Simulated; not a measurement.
Crystal: TiO.

```xyz
6
Lattice="4.9891 0.0000 0.0000 -2.4945 4.3207 0.0000 0.0000 0.0000 2.8733" Properties=species:S:1:pos:R:3 pbc="T T T"
Ti    0.0000    0.0000    0.0000
Ti    0.0000    2.8805    1.4367
Ti    2.4945    1.4402    1.4367
O    -0.9839    1.7043    0.0000
O     1.9679    0.0000    0.0000
O     1.5106    2.6164    0.0000
```

The cell comes from a database or a generator and needn't be the stable form of this composition.

| Item | Value |
| --- | --- |
| Program | unnamed code |
| Task | single point |
| Functional | PBEsol |
| Potentials or basis | built-in PAW |
| Cutoff | 420 eV (not typed: the program's choice for these potentials) |
| k mesh | 6 × 6 × 9 |
| Occupations | fermi-dirac, width 0.05 eV |
| Spin | no spin polarisation |

On this cell: pressure -5.8 GPa; largest force 0.029 eV/Å; band gap on the k mesh none (metal or under the smearing width).

The same run follows on a disturbed copy (atoms moved at random, drawn with an rms of 0.05 Å):

```
Ti O
1.0
     4.98909    0.00000    0.00000
    -2.49454    4.32068    0.00000
     0.00000    0.00000    2.87331
Ti O
3 3
Direct
  0.99533 0.99035 0.01730
  0.31918 0.65407 0.49283
  0.65687 0.32189 0.49514
  0.00276 0.39350 0.00351
  0.38962 0.99689 0.00590
  0.60371 0.60242 0.99614
```

What changes?

The energy (extrapolated to zero smearing) moves by +10.4 meV/atom; pressure -5.1 GPa; largest force 0.899 eV/Å; band gap on the k mesh none (metal or under the smearing width).

Forces in eV/Å, atoms in the order of the input:
```
Ti  -0.247  0.367 -0.424
Ti   0.586  0.505  0.457
Ti   0.151  0.394  0.319
O   -0.397 -0.647 -0.198
O    0.094 -0.270 -0.241
O   -0.187 -0.349  0.087
```

Stress tensor (GPa, compression positive):
```
-4.66  1.29  0.27
 1.29 -4.51  0.40
 0.27  0.40 -6.26
```

Caveats: semilocal functionals often make such compounds metallic where correlation or magnetic order opens a gap, which also shifts bond lengths; the PAW data sets come from PBE, with cores solved anew for the run's functional, which leaves a small shift of forces and pressure.

Of two timed runs behind this (PBEsol single point; inputs of 6 atoms), the shorter took 3.8 s of wall time and the longer 16 s, on one thread of Intel Xeon at 2.3 GHz. Launch command: `dft run input.yaml --threads 1 --pin off --max-ram 3584MiB --backend cpu --events-out ev --progress --plain --runs-dir out`. The hosts were shared, so the times are rough. The program was a development build.
